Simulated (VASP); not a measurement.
Runs of VASP 6.6.1 on Mg3Sb2. The structure is trigonal, space group P-3m1 (No. 164). Conventional cell: a = 4.582 Å, b = 4.582 Å, c = 7.244 Å, α = 90.00°, β = 90.00°, γ = 120.00°. Around Sb (site symmetry 3m) lie 7 Mg at 2.82 to 3.15 Å. Around Mg (site symmetry -3m) lie 6 Sb at 3.15 Å. Around Mg (site symmetry 3m) lie 4 Sb at 2.82 to 2.86 Å. 

```csv
level,gap on the mesh (eV),pressure (GPa),relaxed volume (Å³/atom),largest force (eV/Å)
vdW-DF,(a),0.0,27.50,-
vdW-DF2,0.21,0.0,28.39,0.01
vdW-DF-cx,0.28,0.0,26.11,-
BEEF-vdW,(b),0.0,26.92,0.01
rev-vdW-DF2,(c),0.0,26.24,-
```

Alike in all rows: task relaxation of cell and atoms; potentials or basis VASP PAW PBE potentials, release 64 (Sb, Mg); no spin polarisation; cell relaxed; k mesh 7 × 7 × 4; cutoff (eV) 600; smearing fermi-dirac 0.05 eV.

Q: Fill in the values left out.

A: (a) 0.30; (b) 0.24; (c) 0.23.

Caveats: the PAW data sets were made with another functional, which shifts forces and pressure a little; spin-orbit coupling is left out, which moves the levels of the heavy elements; an odd mesh through Γ misses points on the zone boundary, where band edges often lie.

A k mesh can miss the band edges, and the runs leave out spin-orbit coupling on Sb.

Runs at the PBE level aren't shown here.

Wall times with 5 atoms in the input: vdW-DF-cx cell relaxation, 12 min; vdW-DF2 cell relaxation, 12 min; rev-vdW-DF2 cell relaxation, 15 min; BEEF-vdW cell relaxation, 16 min; vdW-DF cell relaxation, 17 min. They ran on one MPI rank of Intel Xeon Platinum 8375C (Ice Lake). Launch command: `mpirun -np 1 vasp_std > vasp.out`. Each time covers all that its run computed. The hosts were shared with other jobs.
